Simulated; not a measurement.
# PtRh: a series of runs

The runs below take PtRh through relaxation of the atoms, with LDA, PBE, PBEsol, RPBE, revPBE.

All numbers are computed with an electronic-structure code; they aren't measurements. Logs are shortened: lines on timing, memory, paths and dates and some standing lists are left out, and cuts for length are marked.

**1. The cell of the first run**

The cell holds a slab with vacuum, 6 atoms: a = 2.741 Å, b = 2.741 Å, c = 26.191 Å, α = 90.00°, β = 90.00°, γ = 120.00°.

**2. Relaxation of the atoms, LDA (the (0 0 1) slab of PtRh, cut from the database cell, not relaxed)**

File input.yaml:

```yaml
crystal:
  lattice:
    - [2.740521314, 0.0, 0.0]
    - [-1.370260657, 2.3733610775, 0.0]
    - [0.0, 0.0, 26.1906000508]
  atoms:
    - { symbol: Rh, position: [0.3333333333, 0.6666666667, 0.2863622821] }
    - { symbol: Pt, position: [0.6666666667, 0.3333333333, 0.3718173693] }
    - { symbol: Rh, position: [0.0, 0.0, 0.4572724564] }
    - { symbol: Pt, position: [0.3333333333, 0.6666666667, 0.5427275436] }
    - { symbol: Rh, position: [0.6666666666, 0.3333333333, 0.6281826307] }
    - { symbol: Pt, position: [0.0, 0.0, 0.7136377179] }
hamiltonian:
  xc: lda
  pseudopotentials: { kind: paw }
kpoints:
  mp_grid: { grid: [11, 11, 1] }
scf:
  occupations: { method: fermi_dirac, width: 0.05 }
output:
  forces: true
  eigenvalues: true
  write_density: true
  write_potential: true
  elf: true
  volumetric_format: npy
relax:
  f_tol: 0.02
  max_steps: 40
  constraints: [{ sites: [0, 1, 2] }]
efield:
  axis: 3
  dipole_correction: true
  ramp_width: 0.04
```

Potentials or basis: built-in PAW.

Launch:

```bash
$ dft run input.yaml --threads 4 --pin off --max-ram 11264MiB --backend cpu --events-out ev --progress --plain --runs-dir out
```

What it wrote:

```text
Warning: RAYON_NUM_THREADS=4 ignored (pool sized by the plan → 4); use --threads N
Engine: dft, aarch64-unknown-linux-gnu
Pseudopotentials: kind: paw
Pseudopotential: Rh, paw, valence charge 17, recommended cutoff 420 eV (normal), Rh.paw
Pseudopotential: Pt, paw, valence charge 18, recommended cutoff 420 eV (normal), Pt.paw
Functional definition: SPW92
  exchange = slater_x
  correlation = pw_c
Crystal: 6 atoms, lattice volume = 170.350 Å³
Basis set: ecut = 420 eV, 3345 PW (Γ)
Bands: 63, of which v1, the nominal top of the filled ones, is band 53 counted from 1 (52 counted from 0)
Symmetry: 6 space group operations
Space group: P3m1 (ITA 156), of the structure as read, at distance tolerance 5.5e-5 Å
k-points: 16 of 121 (time reversal used)
Non-local potential: Rh, projectors of the file, l = 0: 3, l = 1: 2, l = 2: 2, l = 3: 1
Non-local potential: Pt, projectors of the file, l = 0: 3, l = 1: 2, l = 2: 2, l = 3: 1
PAW form: soft (Blöchl's): semilocal exchange-correlation on the pseudo side does not see the compensation charge
PAW frozen core: Rh, regenerated for the run's functional, and the local potential with it (the file was generated under x = pbe(κ = 0.804, μ = 0.2195149727645171), c = pbe(β = 0.06672455060314922))
PAW frozen core: Pt, regenerated for the run's functional, and the local potential with it (the file was generated under x = pbe(κ = 0.804, μ = 0.2195149727645171), c = pbe(β = 0.06672455060314922))
PAW one-centre angular grid: Rh, 590 points (default); XC on 64 Gauss nodes
PAW one-centre angular grid: Pt, 590 points (default); XC on 64 Gauss nodes
Initial density: superposition of atomic densities (neutral atoms: chi_scale 0, normalization atom), corrected by the library's trained network
Initial wavefunctions: pseudopotential atomic-orbital guess
Functional: x = slater, c = lda
SCF iter   1: F=—  HF=-55568.981174 eV  |F-HF|=—  |Δ(HF+E_count)|=         —  Δρ=2.32e-2  dr2=2.02e1  ethr=1.77e-3  p=0.003 e·Å  D=3.55e-3 V/Å  ΔV_dip=-0.09 eV  dr2_dipole=1.09e1  V_vac-E_F(+/−)=5.16/5.25 eV  ⟨swp⟩=8.1  Hψ=4597  notcnv=0  defer=9
efield: sawtooth ramp at fractional position 0.9800 (placed from the atoms, in the widest stretch of the axis that holds none; the zero of the levels goes with the place), width 0.0400; the density the first Hamiltonian is built on has a dipole p = 0.003 e·Å; the dipole correction subtracts the counter field D = 3.55e-3 V/Å, which shifts the + side's vacuum level by -0.09 eV against the − side's; the planar-averaged density in the ramp window peaks in size at 5.0e-5 e/Å³
preconditioner: auto → LDOS  [metal: Δε(μ)=0.011 eV  Ē_g=6.660 eV  σ=0.050 eV  W_gap=0.05  n_scr=20 (ndim 8)  ℏωp=21.5 eV  f_vac=0.447  D(μ)=13.20/eV (n_scr^D=168)  β→1.0]
SCF iter   2: F=—  HF=-55568.870184 eV  |F-HF|=—  |Δ(HF+E_count)|=   1.11e-1  Δρ=8.58e-3  dr2=3.78e-1  ethr=1.77e-3  p=-0.004 e·Å  D=-3.87e-3 V/Å  ΔV_dip=0.10 eV  dr2_dipole=1.44e-1  V_vac-E_F(+/−)=5.71/5.61 eV  ⟨swp⟩=2.4  Hψ=1264  notcnv=0  defer=27
SCF iter   3: F=—  HF=-55568.857184 eV  |F-HF|=—  |Δ(HF+E_count)|=   1.30e-2  Δρ=4.86e-3  dr2=1.48e-1  ethr=3.60e-4  p=-0.009 e·Å  D=-9.31e-3 V/Å  ΔV_dip=0.24 eV  dr2_dipole=6.69e-2  V_vac-E_F(+/−)=5.77/5.53 eV  ⟨swp⟩=2.8  Hψ=1425  notcnv=0  defer=30
SCF iter   4: F=—  HF=-55568.851627 eV  |F-HF|=—  |Δ(HF+E_count)|=   5.56e-3  Δρ=2.01e-3  dr2=3.23e-2  ethr=1.41e-4  p=-0.009 e·Å  D=-9.28e-3 V/Å  ΔV_dip=0.24 eV  dr2_dipole=1.56e-3  V_vac-E_F(+/−)=5.82/5.58 eV  ⟨swp⟩=2.1  Hψ=1101  notcnv=0  defer=30
SCF iter   5: F=—  HF=-55568.850933 eV  |F-HF|=—  |Δ(HF+E_count)|=   6.94e-4  Δρ=1.05e-3  dr2=6.97e-3  ethr=3.07e-5  p=-0.011 e·Å  D=-1.13e-2 V/Å  ΔV_dip=0.29 eV  dr2_dipole=5.17e-4  V_vac-E_F(+/−)=5.87/5.57 eV  ⟨swp⟩=1.8  Hψ=1288  notcnv=0  defer=30
SCF iter   6: F=—  HF=-55568.850400 eV  |F-HF|=—  |Δ(HF+E_count)|=   5.33e-4  Δρ=2.73e-4  dr2=5.28e-4  ethr=6.63e-6  p=-0.011 e·Å  D=-1.16e-2 V/Å  ΔV_dip=0.30 eV  dr2_dipole=5.93e-5  V_vac-E_F(+/−)=5.88/5.57 eV  ⟨swp⟩=1.8  Hψ=1210  notcnv=0  defer=30
SCF iter   7: F=—  HF=-55568.850513 eV  |F-HF|=—  |Δ(HF+E_count)|=   1.14e-4  Δρ=1.28e-4  dr2=3.20e-5  ethr=5.03e-7  p=-0.011 e·Å  D=-1.18e-2 V/Å  ΔV_dip=0.31 eV  dr2_dipole=2.26e-6  V_vac-E_F(+/−)=5.88/5.57 eV  ⟨swp⟩=2.1  Hψ=1411  notcnv=0  defer=30
SCF iter   8: F=—  HF=-55568.850513 eV  |F-HF|=—  |Δ(HF+E_count)|=   1.15e-7  Δρ=4.25e-5  dr2=1.26e-5  ethr=9.52e-9  p=-0.011 e·Å  D=-1.18e-2 V/Å  ΔV_dip=0.31 eV  dr2_dipole=3.91e-6  V_vac-E_F(+/−)=5.88/5.57 eV  ⟨swp⟩=21.5  Hψ=10416  notcnv=0
iter 9 did not close the SCF: its close was put off until two iterations running show no level that it waits for move by more than its bar (scf_convergence_deferred on its scf_iter line)
SCF iter   9: F=-55568.850512 eV  HF=-55568.850514 eV  |F-HF|=1.80e-6  |Δ(HF+E_count)|=   4.24e-7  Δρ=2.34e-5  dr2=2.20e-6  ethr=9.52e-9  p=-0.011 e·Å  D=-1.18e-2 V/Å  ΔV_dip=0.31 eV  dr2_dipole=6.59e-8  V_vac-E_F(+/−)=5.88/5.57 eV  ⟨swp⟩=14.2  Hψ=9174  notcnv=0
SCF iter  10: F=-55568.850513 eV  HF=-55568.850514 eV  |F-HF|=5.43e-7  |Δ(HF+E_count)|=   3.92e-8  Δρ=1.02e-5  dr2=6.27e-7  ethr=2.10e-9  p=-0.011 e·Å  D=-1.18e-2 V/Å  ΔV_dip=0.31 eV  dr2_dipole=7.59e-8  V_vac-E_F(+/−)=5.88/5.57 eV  ⟨swp⟩=10.9  Hψ=8729  notcnv=0
[... 37 lines left out ...]
relax step   4: F+E_penalty+E_count = -55568.90175793 eV  Δ(F+E_penalty+E_count) = -1.167e-6 eV  max|allowed force component| = 9.554e-3 eV/Å  Δτ_max = 0.0000 Å  (4 SCF iters, accepted)
WARN: The output density's exchange-correlation potential varies sharply where the density is thin. Do not read a vacuum level from v_tot or v_xc, or from such a field of the output density. On a cell that repeats whose density bears no net charge and no dipole along the vacuum's axis use v_es (v_loc + v_h of the components); under efield.dipole_correction with no amplitude use v_es + v_field, which holds any external_charges[].barrier, or the levels of the report's work_function block, which leave it out; under a non-zero efield.amplitude the vacuum is tilted and has no level; on a cell that repeats and bears such a dipole with no correction it is tilted too, and efield.dipole_correction with no amplitude gives each side of its ramp a level where efield: is served; in a cell that repeats whose density bears a net charge (total_charge, or a fill off its count) it is curved and has none; of a slab under crystal.periodic whose density bears no net charge use v_es, which has a level on each side, short of where the two are joined; of another it falls or rises all the way out and has none; of a slab beside external_charges read slab_vacuum_level instead, which it has where they leave it neutral. The grid or the basis barely resolves most such structure, and the values can differ between equally converged runs; as a rule a tighter scf.convergence.dr2_threshold does not remove it. Where the density itself ripples (under the LDA too) a higher basis.ecutwfc lessens it. The files hold the spikes' plane waves up to the density's cutoff. Files: v_tot_of_output_density and the like, and their columns of v_z.tsv (output.write_potential); v_xc_of_output_density and the like, and their columns of v_comp_z.tsv (output.write_potential_components). Measured: with its Gaussian average of σ = 0.25 Å subtracted twice, the exchange-correlation potential is over 0.1 eV at 46 of the grid points where the equally averaged density (valence and model cores) is under 1e-3 e/Å³, and 0.162 eV at the most among them, at an averaged density of 1.9e-5 e/Å³. The input density's (outcome.potential() and, of a run that writes arrays, v_tot and v_xc) is over 0.1 eV, so measured, at 52 points of its own thin density, 0.162 eV at the most. See output.write_potential in the manual, Limitations
SCF converged after 4 iterations
Free energy (F): -55568.901758 eV
Harris-Foulkes:  -55568.901758 eV  (|F-HF|=1.82e-8)
Internal energy: -55568.794166 eV  (E = F + TS)
E sigma→0 (E₀):  -55568.847962 eV
Entropy (-TS):   -0.107592 eV (-17.932 meV/atom)
Fermi energy:    8.691430 eV
Dipole field:    D = -0.009350 V/Å  (p = -0.008802 e·Å, saw-weighted, corrected)
Work function:   Φ+ = 5.8190 eV   Φ− = 5.5741 eV
Levels:          The Fermi level and band energies are counted from a zero that moves with the ramp; work functions are not
--- Per-component energies (eV) ---
  E_band       = -2125.869753
  E_kinetic    = 3632.258608
  E_local      = -177607.959602  (includes V_loc(G=0)·N_el)
  E_nonlocal   = 1703.740194
  E_hartree    = 86797.152498
  E_xc         = -1440.325426
  E_vxc        = -1739.155666  (∫ρ·V_xc dr)
  E_paw        = -37925.542166  (= ΣΔE_a)
  E_vpaw       = -1709.051881  (= ΣTr[D̂ρ^β])
  E_aug_tail   = 0.002770  (compensation charges beyond the density's cutoff)
  E_efield     = 0.000041  (sawtooth field / dipole correction)
  E_vefield    = -0.035433  (∫n·V_field dr)
  E_ewald      = 69268.619861
  E_core_change = 3.259055  (= ΣΔE_core)
  E_smearing   = -0.107592  (= −TS)
  E_closure    = 0.000000  (closes the sum)
  Σ components = -55568.901758   (vs F -55568.901758, Δ=0.00e0)
--- Forces (eV/Å), atoms counted from 1 ---
  atom   1  Rh     0.00000000     0.00000000     0.62823384
  atom   2  Pt     0.00000000     0.00000000    -0.10315577
  atom   3  Rh    -0.00000000    -0.00000000    -0.52979311
  atom   4  Pt    -0.00000000     0.00000000     0.00419346
  atom   5  Rh     0.00000000     0.00000000    -0.00888303
  atom   6  Pt     0.00000000    -0.00000000     0.00955417
  max |Σ_I F_I| component: 1.50e-4 eV/Å
--- Band table (eV; the first three rows and the last of 16) ---
  k-point 0: bands = ["-90.3724", "-90.2199", "-89.7237", "-69.8986", "-69.8780", "-69.3989", "-44.5798", "-44.3619", "-44.2483", "-44.2483", "-44.1118", "-44.1118", "-43.7098", "-43.7098", "-43.6735", "-37.8917", "-37.8584", "-37.5839", "-37.5839", "-37.5627", "-37.5627", "-37.2017", "-37.1616", "-37.1616", "-0.8248", "-0.1661", "0.5494", "1.9681", "2.3210", "2.8980", "4.5990", "4.5990", "4.8743", "4.8966", "4.8966", "5.1521", "5.3089", "5.3089", "5.3783", "5.3783", "5.4011", "5.8235", "5.8235", "5.9264", "6.3127", "6.3127", "7.1250", "7.1325", "7.1325", "7.3286", "7.3286", "7.5386", "7.5386", "8.1656", "8.1656", "8.7056", "8.7056", "8.8545", "8.9681", "8.9681", "9.3416", "14.1036", "14.4089"]
  k-point 1: bands = ["-90.3703", "-90.2179", "-89.7216", "-69.8939", "-69.8734", "-69.3943", "-44.5753", "-44.3575", "-44.2817", "-44.2565", "-44.1450", "-44.1199", "-43.7430", "-43.7179", "-43.6691", "-37.8867", "-37.8539", "-37.6216", "-37.6003", "-37.5930", "-37.5717", "-37.1994", "-37.1965", "-37.1706", "-0.5223", "0.1340", "0.8540", "2.1905", "2.5477", "3.1111", "4.3577", "4.5692", "4.7683", "4.8059", "4.9957", "5.1178", "5.1665", "5.2966", "5.4750", "5.5382", "5.5400", "5.5848", "5.8215", "5.9653", "6.2510", "6.4421", "6.5129", "6.9672", "7.0114", "7.3026", "7.3818", "7.5250", "7.5762", "7.9294", "8.1035", "8.1823", "8.7128", "8.9636", "8.9852", "10.0669", "10.7584", "14.3297", "14.6196"]
  k-point 2: bands = ["-90.3647", "-90.2123", "-89.7160", "-69.8813", "-69.8608", "-69.3816", "-44.5632", "-44.3708", "-44.3457", "-44.2783", "-44.2334", "-44.1416", "-43.8314", "-43.7396", "-43.6575", "-37.8735", "-37.8416", "-37.7219", "-37.7005", "-37.6172", "-37.5959", "-37.2990", "-37.1947", "-37.1836", "0.2966", "0.9222", "1.6301", "2.6943", "3.0516", "3.4812", "3.8994", "4.1210", "4.2997", "4.5964", "4.8007", "5.0475", "5.2805", "5.3313", "5.5770", "5.6597", "5.8080", "5.8197", "6.0145", "6.1018", "6.2281", "6.2445", "6.5450", "6.6450", "6.9287", "7.1292", "7.2590", "7.4799", "7.7291", "7.7548", "8.2048", "8.6909", "8.7225", "9.0309", "10.0134", "11.4470", "12.5194", "14.9972", "15.2210"]
  k-point 15: bands = ["-90.3432", "-90.1909", "-89.6944", "-69.8324", "-69.8120", "-69.3328", "-44.5750", "-44.5164", "-44.4959", "-44.4365", "-44.3579", "-44.3002", "-44.0344", "-43.9558", "-43.6125", "-37.9517", "-37.9298", "-37.8621", "-37.8405", "-37.8242", "-37.7924", "-37.5275", "-37.4383", "-37.1327", "2.7365", "3.0124", "3.2027", "3.3073", "3.4182", "3.7290", "3.7965", "3.8564", "4.0047", "4.1107", "4.4818", "4.5473", "4.8729", "5.2488", "5.4952", "5.7141", "5.9073", "6.2884", "6.7159", "6.7433", "6.9385", "7.2427", "7.4522", "7.5880", "8.2217", "8.3728", "8.5285", "8.6395", "8.8363", "8.8725", "13.1992", "13.4448", "13.9609", "14.4491", "14.7272", "15.1293", "15.7971", "16.1400", "16.7178"]
--- Relaxed structure (4 steps of the walk, 4 accepted, 0 SCFs on fresh bases) ---
  F+E_penalty+E_count = -55568.90175793 eV   max|allowed force component| = 9.554e-3 eV/Å
  atoms:
    - { symbol: Rh, position: [0.3333333333333333, 0.6666666666666666, 0.2863622821] }
    - { symbol: Pt, position: [0.6666666666666666, 0.3333333333333333, 0.3718173693] }
    - { symbol: Rh, position: [-2.4671622769088907e-17, 0.0, 0.45727245639999997] }
    - { symbol: Pt, position: [0.3333333333333333, 0.6666666666666666, 0.5402614680487134] }
    - { symbol: Rh, position: [0.6666666666666666, 0.3333333333333333, 0.622624495143643] }
    - { symbol: Pt, position: [-2.99503873437497e-17, 8.655763733014047e-34, 0.7061749306956924] }
```

It took 20 s on 4 threads of Arm Neoverse V2, shared host; peak memory 0.59 GiB.

What came out:

| Quantity | Value |
| --- | --- |
| Free energy | -55568.9018 eV |
| Energy gained by relaxing | 8.5 meV/atom |
| Ionic steps | 4 |
| Largest force after relaxing | 0.628 eV/Å |
| Band gap on the k mesh | none (metal or under the smearing width) |
| Work function of the upper face | 5.82 eV |
| Work function of the lower face | 5.57 eV |
| Dipole across the slab | -0.009 e·Å |

Forces in eV/Å, atoms in the order of the input:
```
Rh   0.000  0.000  0.628
Pt   0.000  0.000 -0.103
Rh   0.000  0.000 -0.530
Pt   0.000  0.000  0.004
Rh   0.000  0.000 -0.009
Pt   0.000  0.000  0.010
```

The path:
```csv
step,energy change (eV),largest force (eV/Å)
1,0.0000,0.6410
2,-0.0481,0.6326
3,-0.0512,0.6282
4,-0.0512,0.6282
```

Final structure:
```yaml
crystal:
  lattice:
    - [2.74052, 0.00000, 0.00000]
    - [-1.37026, 2.37336, 0.00000]
    - [0.00000, 0.00000, 26.19060]
  atoms:
    - { symbol: Rh, position: [0.33333, 0.66667, 0.28636] }
    - { symbol: Pt, position: [0.66667, 0.33333, 0.37182] }
    - { symbol: Rh, position: [0.00000, 0.00000, 0.45727] }
    - { symbol: Pt, position: [0.33333, 0.66667, 0.54026] }
    - { symbol: Rh, position: [0.66667, 0.33333, 0.62262] }
    - { symbol: Pt, position: [0.00000, 0.00000, 0.70617] }
```

Levels at points of the mesh, in eV from the Fermi level:
```csv
k point,band 50,band 51,band 52,band 53,band 54,band 55
"(0.00, 0.00, 0.00)",-1.36,-1.36,-1.15,-1.15,-0.53,-0.53
```

Caveat: the PAW data sets come from PBE, with cores solved anew for the run's functional, which leaves a small shift of forces and pressure. The run has no spin-orbit coupling, so splittings on Pt are missing.

**3. Relaxation of the atoms, PBE (the (0 0 1) slab of PtRh, cut from the database cell, not relaxed)**

Edit input.yaml of step 2 so:

```diff
@@ -13,3 +13,3 @@
 hamiltonian:
-  xc: lda
+  xc: pbe
   pseudopotentials: { kind: paw }
@@ -22,6 +22,2 @@
   eigenvalues: true
-  write_density: true
-  write_potential: true
-  elf: true
-  volumetric_format: npy
 relax:
```

Potentials or basis: built-in PAW.

Launch:

```bash
$ dft run input.yaml --threads 4 --pin off --max-ram 11264MiB --backend cpu --events-out ev --progress --plain --runs-dir out
```

Run time: 19 s. Hardware: 4 threads of Arm Neoverse V2, shared host; peak memory 0.61 GiB.

It converged, with:

| Property | Result |
| --- | --- |
| Free energy | -56776.3004 eV |
| Energy gained by relaxing | 1.4 meV/atom |
| Ionic steps | 4 |
| Largest force after relaxing | 0.038 eV/Å |
| Band gap on the k mesh | none (metal or under the smearing width) |
| Work function of the upper face | 5.51 eV |
| Work function of the lower face | 5.17 eV |
| Dipole across the slab | -0.012 e·Å |

Forces on the atoms (eV/Å):
```
Rh   0.000  0.000 -0.025
Pt   0.000  0.000 -0.019
Rh   0.000  0.000  0.038
Pt   0.000  0.000  0.004
Rh   0.000  0.000 -0.011
Pt   0.000  0.000  0.013
```

The path:
```csv
step,energy change (eV),largest force (eV/Å)
1,0.0000,0.2662
2,-0.0042,0.1895
3,-0.0083,0.0378
4,-0.0083,0.0379
```

Final structure:
```yaml
crystal:
  lattice:
    - [2.74052, 0.00000, 0.00000]
    - [-1.37026, 2.37336, 0.00000]
    - [0.00000, 0.00000, 26.19060]
  atoms:
    - { symbol: Rh, position: [0.33333, 0.66667, 0.28636] }
    - { symbol: Pt, position: [0.66667, 0.33333, 0.37182] }
    - { symbol: Rh, position: [0.00000, 0.00000, 0.45727] }
    - { symbol: Pt, position: [0.33333, 0.66667, 0.54384] }
    - { symbol: Rh, position: [0.66667, 0.33333, 0.62969] }
    - { symbol: Pt, position: [0.00000, 0.00000, 0.71651] }
```

Levels at points of the mesh, in eV from the Fermi level:
```tsv
k point	band 51	band 52	band 53	band 54	band 55	band 56
(0.00, 0.00, 0.00)	-1.34	-0.98	-0.98	-0.47	-0.47	0.00
```

**4. Relaxation of the atoms, PBEsol (the (0 0 1) slab of PtRh, cut from the database cell, not relaxed)**

Edit input.yaml of step 3 so:

```diff
@@ -13,3 +13,3 @@
 hamiltonian:
-  xc: pbe
+  xc: pbesol
   pseudopotentials: { kind: paw }
```

Launch:

```bash
$ dft run input.yaml --threads 4 --pin off --max-ram 11264MiB --backend cpu --events-out ev --progress --plain --runs-dir out
```

Wall time 19 s (4 threads of Arm Neoverse V2, shared host); peak memory 0.61 GiB.

Results (log left out):

```
Free energy                     : -56165.9228 eV
Energy gained by relaxing       : 2.5 meV/atom
Ionic steps                     : 4
Largest force after relaxing    : 0.402 eV/Å
Band gap on the k mesh          : none (metal or under the smearing width)
Work function of the upper face : 5.59 eV
Work function of the lower face : 5.31 eV
Dipole across the slab          : -0.010 e·Å
```

Forces in eV/Å, atoms in the order of the input:
```
Rh   0.000  0.000  0.402
Pt   0.000  0.000 -0.072
Rh   0.000  0.000 -0.331
Pt   0.000  0.000 -0.010
Rh   0.000  0.000  0.008
Pt   0.000  0.000  0.003
```

Step by step:
| step | energy change (eV) | largest force (eV/Å) |
| --- | --- | --- |
| 1 | 0.0000 | 0.4087 |
| 2 | -0.0063 | 0.4700 |
| 3 | -0.0153 | 0.4017 |
| 4 | -0.0153 | 0.4017 |

Final structure:
```cif
data_structure
_symmetry_space_group_name_H-M 'P 1'
_symmetry_Int_Tables_number 1
_cell_length_a 2.7405
_cell_length_b 2.7405
_cell_length_c 26.1906
_cell_angle_alpha 90.000
_cell_angle_beta 90.000
_cell_angle_gamma 120.000
_cell_volume 170.35
loop_
_atom_site_label
_atom_site_type_symbol
_atom_site_fract_x
_atom_site_fract_y
_atom_site_fract_z
_atom_site_occupancy
Rh1 Rh 0.33333 0.66667 0.28636 1
Pt1 Pt 0.66667 0.33333 0.37182 1
Rh2 Rh 0.00000 0.00000 0.45727 1
Pt2 Pt 0.33333 0.66667 0.54144 1
Rh3 Rh 0.66667 0.33333 0.62486 1
Pt3 Pt 0.00000 0.00000 0.70956 1
```

Levels at points of the mesh, in eV from the Fermi level:
| k point | band 49 | band 50 | band 51 | band 52 | band 53 | band 54 | band 55 | band 56 | band 57 | band 58 |
| --- | --- | --- | --- | --- | --- | --- | --- | --- | --- | --- |
| (0.00, 0.00, 0.00) | -1.53 | -1.36 | -1.36 | -1.10 | -1.10 | -0.51 | -0.51 | 0.01 | 0.01 | 0.16 |

Caveat: the PAW data sets come from PBE, with cores solved anew for the run's functional, which leaves a small shift of forces and pressure. The run has no spin-orbit coupling, so splittings on Pt are missing.

(Continued in part 2 of 2.)
